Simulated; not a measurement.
CuNiAu:

```
Au Cu Ni
1.0
     2.74582    0.00000    0.00000
    -1.37291    2.37795    0.00000
     0.00000    0.00000    6.34098
Au Cu Ni
1 1 1
Direct
  0.33333 0.66667 0.99786
  0.00000 0.00000 0.35092
  0.66667 0.33333 0.65122
```

The cell comes from a database or a generator and needn't be the stable form of this composition.

Base run:

```yaml
Program: an electronic-structure code
Functional: PBEsol
Potentials_or_basis: all-electron LAPW, scalar-relativistic
Cutoff: 292 eV (chosen from the basis error)
Basis_error_allowed: 0.002 eV/atom
k_mesh: 11 × 11 × 4
Occupations: fermi-dirac, width 0.05 eV
Spin: collinear spin, ferromagnetic start
Starting_moments: "[0.0, 0.6, 1.0] μB"
```

Its results: pressure -7.2 GPa; net moment 0.00 μB per cell; largest force 0.040 eV/Å.

Q: After a change of settings the same cell gave: pressure -12.6 GPa; net moment 0.00 μB per cell; largest force 0.052 eV/Å. Which change was it?
A. functional from PBEsol to r2SCAN
B. functional from PBEsol to LDA
C. functional from PBEsol to PBE

A: B.

LDA binds more tightly than PBEsol, so the same cell stands under less pressure.

Caveats: the starting moments weren't kept.

Wall times with 3 atoms in the input: LDA band structure, 20 s; PBEsol band structure, 21 s; PBE band structure, 21 s; r2SCAN band structure, 36 s. They ran on 4 threads of AMD EPYC 9R45 (Zen 5). This isn't a like-for-like benchmark. The hosts were shared, and the program was a development build.
